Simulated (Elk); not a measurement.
**Pd: equation of state with PBEsol**

The system is Pd.

```
Pd
1.0
    -1.57228    1.57228    1.57228
     1.57228   -1.57228    1.57228
     1.57228    1.57228   -1.57228
Pd
1
Direct
  0.00000 0.00000 0.00000
```

This isn't the form of Pd at room conditions, which is fcc.

* Program: Elk 11.2.3 (patched build)
* Task: equation of state
* Functional: PBEsol
* Potentials or basis: APW+lo converged
* rgkmax: 10
* k mesh: 12 × 12 × 12
* Occupations: fermi-dirac, width 0.05 eV
* Spin: no spin polarisation
* Muffin-tin radii: Pd 2.41 bohr
* gmaxvr: 20
* lmaxapw: 10
* lmaxo: 8
* nrmtscf: 1.5
* nxlo: 2
* lorbcnd: yes
* nempty: 8
* epspot: 1e-06
* epsengy: 1e-05
* maxscl: 120
* tforce: yes

```
Equilibrium volume : 14.65 Å³/atom (rough: see the caveat)
Bulk modulus       : 201 GPa (rough)
```

Energy against volume, from the lowest point:
```
volume (Å³/atom)  energy (meV/atom)
          14.614               0.00
          14.925               2.92
          15.236              13.20
          15.547              29.88
          15.858              52.08
          16.169              79.09
          16.480             110.32
```

All runs of the series together: 2.3 min on 2 threads of Arm Neoverse V1 (shared host).

Caveat: the minimum lies near or beyond the end of the volumes run.
